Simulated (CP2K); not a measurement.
Crystal: ZrRu.

```
Ru Zr
1.0
     3.25300    0.00000    0.00000
     0.00000    3.25300    0.00000
     0.00000    0.00000    3.25300
Ru Zr
1 1
Direct
  0.00000 0.00000 0.00000
  0.50000 0.50000 0.50000
```

| Item | Value |
| --- | --- |
| Program | CP2K 2026.2 |
| Task | single point |
| Functional | PBE |
| Potentials or basis | POTENTIAL_UZH Ru GTH-PBE-q16, Zr GTH-PBE-q12; TZVP-MOLOPT-PBE-GTH basis |
| Density cutoff | 6123 eV |
| k mesh | 8 × 8 × 8 |
| Occupations | fermi-dirac, width 0.05 eV |
| Spin | no spin polarisation |

On this cell: pressure 4.4 GPa; largest force zero by symmetry; band gap on the k mesh none (metal or under the smearing width).

The same run follows on a disturbed copy (atoms moved at random, drawn with an rms of 0.05 Å):

```
Ru Zr
1.0
     3.25300    0.00000    0.00000
     0.00000    3.25300    0.00000
     0.00000    0.00000    3.25300
Ru Zr
1 1
Direct
  0.99409 0.00654 0.98656
  0.49729 0.50643 0.50579
```

Task: What does the disturbed cell give?

Result: The energy (extrapolated to zero smearing) moves by +7.0 meV/atom; pressure 4.6 GPa; largest force 0.434 eV/Å; band gap on the k mesh none (metal or under the smearing width).

Forces in eV/Å, atoms in the order of the input:
```
Ru   0.071 -0.003  0.428
Zr  -0.071  0.002 -0.428
```

Stress tensor (GPa, compression positive):
```
4.64 0.00 0.03
0.00 4.64 0.00
0.03 0.00 4.57
```

Caveats: the basis of atomic orbitals isn't converged, which shifts pressures, moduli and gaps.

Timing: of two timed runs behind this (PBE single point; inputs of 2 atoms), the shorter took 1.7 min of wall time and the longer 2.3 min, on one thread of Arm Neoverse V1. Launch command: `OMP_NUM_THREADS=1 cp2k.psmp -i zrru_scf.inp -o zrru_scf.out`. The hosts were shared with other jobs, which can slow a run.
